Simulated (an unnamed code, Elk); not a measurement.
Zr: levels with and without spin–orbit coupling

```
CELL_PARAMETERS angstrom
3.23200 0.00000 0.00000
-1.61600 2.79899 0.00000
0.00000 0.00000 5.14700
ATOMIC_POSITIONS crystal
Zr 0.33333 0.66667 0.25000
Zr 0.66667 0.33333 0.75000
```

Atom numbers follow the list: Zr1, Zr2.

The cell is COD entry 9008523, as deposited and not checked against the literature; nothing was relaxed.

All numbers are computed: DFT, PBE, all-electron APW+lo, Dirac cores, scalar-relativistic bands (Elk 11.2.3 with local patches); DFT, PBE, all-electron APW+lo, Dirac cores, scalar-relativistic bands with second-variational spin-orbit coupling (Elk 11.2.3 with local patches).

Numerical set-up: a Γ-centred 10×10×6 k mesh, Fermi–Dirac smearing of 0.0816 eV, R·Kmax = 8 on the mean sphere radius, lmax = 10, no spin polarisation; the unnamed code's LAPW agrees with Elk's plain run of this crystal in finding no gap (where the two part, Elk's levels and gaps are left out).

Levels between -4 and 3 eV, each run counted from its own valence-band top where it has a gap, else its Fermi level. Scalar levels are listed once for both spins; with the coupling every spinor state is counted. Levels near the edges of the range can cross them.

**Question.** At Γ (0.000, 0.000, 0.000) the scalar-relativistic levels are -3.02, 0.88 (×2), 1.03, 1.19, 1.58 (×2), 2.16 (×2). What are they with spin–orbit coupling?

**Answer.** -3.02 (×2), 0.83 (×2), 0.93 (×2), 1.03 (×2), 1.19 (×2), 1.52 (×2), 1.63 (×2), 2.14 (×2), 2.20 (×2).

**Question.** At A (0.000, 0.000, 0.500) the scalar-relativistic levels are -3.93 (×2), 0.06 (×2), 0.79 (×4). What are they with spin–orbit coupling?

**Answer.** -3.93 (×4), 0.06 (×4), 0.75 (×4), 0.82 (×4).

**Question.** At L (0.500, 0.000, 0.500) the scalar-relativistic levels are -2.85 (×2), -1.04 (×2), 1.65 (×2), 2.24 (×2). What are they with spin–orbit coupling?

**Answer.** -2.85 (×4), -1.04 (×4), 1.65 (×4), 2.24 (×4).

Wall-clock times with 2 atoms in the input: unnamed code, 19 s, on one thread of Arm Neoverse N1 or Intel Xeon 6975P-C (Granite Rapids), where recorded. The times give a sense of scale. Some hosts were shared with other jobs. The unnamed code was a development build.
